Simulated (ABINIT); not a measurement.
CaF2:

```
CELL_PARAMETERS angstrom
3.53250 0.00000 0.00000
0.00000 4.16744 0.00000
0.00000 0.00000 5.97778
ATOMIC_POSITIONS crystal
Ca 0.00000 0.85503 0.20191
Ca 0.00000 0.14497 0.70191
F 0.50000 0.91036 0.48008
F 0.00000 0.36682 0.35101
F 0.00000 0.63318 0.85101
F 0.50000 0.08964 0.98008
```

The cell comes from a database or a generator and needn't be the stable form of this composition.

Base run:

| Quantity | Value |
| --- | --- |
| Program | ABINIT 10.8.3 (patched build) |
| Functional | PBEsol |
| Potentials or basis | JTH PAW PBE v2.0 |
| Cutoff | 626 eV |
| k mesh | 8 × 7 × 5 |
| Occupations | fermi-dirac, width 0.05 eV |
| Spin | no spin polarisation |

Its results: band gap on the k mesh 6.16 eV, indirect (least direct gap 6.53 eV); pressure -3.7 GPa; largest force 0.118 eV/Å.

Task: The run is repeated on the same cell with these changes: functional from PBEsol to LDA; potentials or basis from JTH PAW PBE v2.0 to JTH PAW LDA v2.0. What comes out?

Result: Band gap on the k mesh 5.95 eV, indirect (least direct gap 6.33 eV); pressure -7.7 GPa; largest force 0.203 eV/Å.

Caveats: the PAW data sets were made with another functional, which shifts forces and pressure a little (some runs).

Wall time of the runs with 6 atoms in the input: LDA band structure, 6.6 min; PBEsol band structure, 6.7 min. They ran on one thread of Arm Neoverse V2. Launch command: `abinit run.abi > log 2>&1`. The times give a sense of scale, and aren't a controlled comparison. The hosts were shared with other jobs, which can slow a run.
